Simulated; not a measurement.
Input and command of a calculation (plane waves; scalar-relativistic PAW potentials unless the input names others):

```yaml
crystal:
  lattice:
    - [1.6001171645, -6.9579824196, 0.0]
    - [1.6001171645, 6.9579824196, 0.0]
    - [0.0, 0.0, 3.1072950247]
  atoms:
    - { symbol: Al, position: [0.699932181, 0.300067819, 0.25] }
    - { symbol: Al, position: [0.300067819, 0.699932181, 0.75] }
    - { symbol: B, position: [0.5344463328, 0.4655536672, 0.25] }
    - { symbol: B, position: [0.4655536672, 0.5344463328, 0.75] }
    - { symbol: W, position: [0.0902273461, 0.9097726539, 0.75] }
    - { symbol: W, position: [0.9097726539, 0.0902273461, 0.25] }
basis:
  ecutwfc: 500
kpoints:
  mp_grid: { grid: [12, 12, 12] }
hamiltonian:
  xc: r2scan
  dispersion: d3bj
scf:
  occupations: { method: tetrahedron_uncorrected }
  mixing: { algorithm: broyden, beta: 0.9 }
output:
  forces: true
  eigenvalues: true
  stress: true
```

```bash
dft run input.yaml --threads 1 --pin off --max-ram 2560MiB --backend cpu --events-out ev --progress --plain --runs-dir out
```

Abridged log:
```
Warning: the engine holds no damping parameters fitted to this dispersion correction and functional, so the run takes those fitted to r2scan beside the three-body term, which d3bj leaves out (hamiltonian.dispersion, under Limitations)
Basis set: ecut = 500 eV, 1763 PW (Γ), FFT grids on a1+a2, a2, a3, exchange–correlation on 96×216×96 points (64 copies of the dense FFT grid, shifted against one another)
Bands: 26, of which v1, the nominal top of the filled ones, is band 20 counted from 1 (19 counted from 0)
Symmetry: 8 space group operations
k-points: 301 of 1728
SCF iter   1: F=—  HF=-22191.672283 eV  |F-HF|=—  |Δ(HF+E_count)|=         —  Δρ=8.37e-3  dr2=6.28e-2  dr2_τ=3.49e-1  ethr=1.77e-3  ⟨swp⟩=6.8  Hψ=40690  notcnv=0
SCF iter   2: F=—  HF=-22191.769089 eV  |F-HF|=—  |Δ(HF+E_count)|=   9.68e-2  Δρ=3.07e-3  dr2=1.05e-2  dr2_τ=2.95e-3  ethr=1.57e-4  ⟨swp⟩=2.4  Hψ=15416  notcnv=0  defer=423  κ⁻¹=1.0e0(r=1)
SCF iter   3: F=—  HF=-22191.768326 eV  |F-HF|=—  |Δ(HF+E_count)|=   7.63e-4  Δρ=1.13e-3  dr2=8.50e-4  dr2_τ=1.26e-4  ethr=2.62e-5  ⟨swp⟩=2.3  Hψ=11964  notcnv=0  defer=423  κ⁻¹=2.1e-2(r=2)
SCF iter   4: F=—  HF=-22191.768300 eV  |F-HF|=—  |Δ(HF+E_count)|=   2.64e-5  Δρ=3.70e-4  dr2=1.20e-4  dr2_τ=5.27e-6  ethr=2.12e-6  ⟨swp⟩=2.1  Hψ=11455  notcnv=0  defer=423  κ⁻¹=1.0e-3(r=3)
SCF iter   5: F=—  HF=-22191.768285 eV  |F-HF|=—  |Δ(HF+E_count)|=   1.50e-5  Δρ=5.27e-5  dr2=1.76e-6  dr2_τ=9.01e-8  ethr=3.00e-7  ⟨swp⟩=2.4  Hψ=10999  notcnv=0  defer=423  κ⁻¹=1.4e-5(r=4)
SCF iter   6: F=—  HF=-22191.768287 eV  |F-HF|=—  |Δ(HF+E_count)|=   1.62e-6  Δρ=9.81e-6  dr2=5.60e-8  dr2_τ=5.92e-9  ethr=2.50e-10  ⟨swp⟩=6.7  Hψ=38699  notcnv=0  κ⁻¹=8.8e-7(r=5)
SCF iter   7: F=-22191.768287 eV  HF=-22191.768287 eV  |F-HF|=1.96e-10  |Δ(HF+E_count)|=  5.09e-11  Δρ=1.39e-6  dr2=1.43e-9  dr2_τ=3.76e-10  ethr=1.40e-10  ⟨swp⟩=2.9  Hψ=26630  notcnv=0
SCF 1 converged in 7 iterations: F = -22191.768287 eV  dr2 = 1.43e-9
SCF converged after 7 iterations
Stability not checked: this state was not tested for a lower state beside it, because the mixer in use, unlike msr1, does not test its closes by its own steps (another_mixer; see scf.mixing.algorithm and scf.lower_state_search)
Free energy (F): -22191.768287 eV
Harris-Foulkes:  -22191.768287 eV  (|F-HF|=1.96e-10)
Internal energy: -22191.768270 eV  (E = F + TS)
E sigma→0 (E₀):  -22191.768287 eV
Entropy (-TS):   -0.000016 eV (-0.003 meV/atom)
Fermi energy:    16.927433 eV
  E_disp       = -1.304079  (pairwise vdW)
--- Forces (eV/Å), atoms counted from 1 ---
  atom   1  Al     0.00000000     0.01420562     0.00000000
  atom   2  Al     0.00000000    -0.01420562     0.00000000
  atom   3  B      0.00000000    -0.02427202     0.00000000
  atom   4  B      0.00000000     0.02427202     0.00000000
  atom   5  W      0.00000000     0.01544592     0.00000000
  atom   6  W      0.00000000    -0.01544592     0.00000000
--- Stress (GPa, compression-positive) ---
       -2.923995       0.000000       0.000000
        0.000000      -3.318153       0.000000
        0.000000       0.000000      -2.682164
  P = ⅓ Tr σ = -2.9748 GPa (-29.748 kbar)
```

Apart from outputs, empty bands and the relaxation, which only the reference makes, the input differs from a reference run on usual settings in hamiltonian.dispersion: not typed → "d3bj"; scf.occupations.width: 0.1 → not typed; scf.occupations.method: "gaussian" → "tetrahedron_uncorrected"; scf.mixing.algorithm: not typed → "broyden"; scf.mixing.beta: not typed → 0.9. The reference, at the same geometry, ended its own course with pressure 0.02 GPa, largest force 0.003 eV/Å, no gap on the mesh. This run converged in 7 SCF iterations with an energy at zero smearing 215 meV/atom below the reference's (the Hamiltonian itself differs), pressure -2.97 GPa, largest force 0.024 eV/Å, no gap on the mesh.

Time: 2.4 min on 1 thread of Arm Neoverse N1 (shared host), peak memory 0.85 GiB.